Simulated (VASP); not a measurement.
Write an ASE script for VASP 6.6.1 that does the following.

* Task: single point
* Functional: RPBE
* Potentials or basis: VASP PAW PBE potentials, release 64 (As, Al)
* Cutoff: 520 eV
* k mesh: 8 × 8 × 4
* Occupations: gaussian, width 0.05 eV
* Spin: no spin polarisation
* Further INCAR settings: ALGO = Fast; EDIFF = 1.00e-06; NBANDS = 16

The system is AlAs.

```
As Al
1.0
     4.00239    0.00000    0.00000
    -2.00120    3.46617    0.00000
     0.00000    0.00000    6.57780
As Al
2 2
Cartesian
  2.0012 1.1554 5.7577
  0.0000 2.3108 2.4688
  2.0012 1.1554 3.2934
  0.0000 2.3108 0.0045
```

Measurements of this composition are mostly on another form, of space group No. 216.

These files were run (other wordings do the same):

run.py

```python
from ase import Atoms
from ase.calculators.vasp import Vasp
from ase.dft.bandgap import bandgap

atoms = Atoms(
    ['As', 'As', 'Al', 'Al'],
    cell=[[4.002394052, 0.0, 0.0], [-2.001197026, 3.466174925, 0.0], [0.0, 0.0, 6.577805]],
    scaled_positions=[[0.6666666667, 0.3333333333, 0.875317], [0.3333333333, 0.6666666667, 0.375317], [0.6666666667, 0.3333333333, 0.500683], [0.3333333333, 0.6666666667, 0.000683]],
    pbc=True,
)
calc = Vasp(
    directory='calc',
    xc='rpbe',
    pp='PBE',
    setups='materialsproject',
    prec='Accurate',
    encut=520,
    ediff=1e-06,
    ismear=0,
    sigma=0.05,
    lreal=False,
    lasph=True,
    nelm=60,
    algo='Fast',
    isif=2,
    lwave=False,
    lcharg=False,
    kpts=[8, 8, 4],
    gamma=True,
    nbands=16,
)
atoms.calc = calc

print('energy (eV):', atoms.get_potential_energy())
print('free energy (eV):', atoms.get_potential_energy(force_consistent=True))
print('forces (eV/A):')
print(atoms.get_forces())
print('stress (eV/A^3, Voigt):', atoms.get_stress())
print('Fermi level (eV):', calc.get_fermi_level())
gap, top, bottom = bandgap(calc)
print('band gap (eV):', gap, 'from (spin, k, band)', top, 'to', bottom)
```

Potentials or basis: VASP PAW PBE potentials, release 64 (As, Al).

Run with:

```console
$ python run.py
```

Results of the run:

| Item | Value |
| --- | --- |
| Pressure | 3.8 GPa |
| Largest force | 0.011 eV/Å |
| Band gap on the k mesh | 1.83 eV, indirect (least direct gap 1.87 eV) |

Caveat: the PAW data sets were made with another functional, which shifts forces and pressure a little.

Run time: 23 s on 1 thread of Intel(R) Xeon(R) 6975P-C (Granite Rapids), on a shared host, peak memory 0.22 GiB.
